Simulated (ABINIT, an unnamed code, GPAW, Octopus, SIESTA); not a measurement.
## TiTeSe: 5 runs at one level of theory

```
Te Se Ti
1.0
     3.68513    0.00000    0.00000
    -1.84256    3.19141    0.00000
     0.00000    0.00000    6.63475
Te Se Ti
1 1 1
Direct
  0.66667 0.33333 0.25167
  0.33333 0.66667 0.76962
  0.00000 0.00000 0.97872
```

The cell comes from a database or a generator and needn't be the stable form of this composition.

Alike in all runs: task single point; functional PBEsol; k mesh 8 × 8 × 4; occupations fermi-dirac, width 0.05 eV; no spin polarisation; no spin-orbit coupling. Pressure is positive in compression and, in plane waves, holds the error of the finite cutoff.

```tsv
program and potentials	plane-wave cutoff (eV)	notes	pressure (GPa)	largest force (eV/Å)
Octopus, pseudodojo_pbesol (PseudoDojo 0.4, PBEsol)	-	14.67 valence electrons an atom on average	-	0.101
ABINIT, PseudoDojo NC SR PBEsol v0.4.1 standard	1170	14.67 valence electrons an atom on average	?	?
GPAW, PAW data sets generated for this functional	600	8 valence electrons an atom on average	-2.82	0.073
unnamed code, all-electron LAPW, scalar-relativistic	-	-	-2.66	0.104
SIESTA, files PseudoDojo sr-pbesol-0.4.1-standard, DZP (energy shift 0.003 Ry; two zetas on semicore shells)	-	atomic basis; 14.67 valence electrons an atom on average	-1.40	0.190
```

Question: Estimate from the other rows what the run with ABINIT, PseudoDojo NC SR PBEsol v0.4.1 standard gave.

Answer: Pressure -2.61 GPa; largest force 0.109 eV/Å. The other rows, which needn't bracket it: pressure -2.82 to -1.40; largest force 0.073 to 0.190.

Wall-clock times with 3 atoms in the input: PBEsol single point in the unnamed code, 14 s on 2 threads. Each time covers all that its run computed. The hosts were shared, and the unnamed code was a development build.
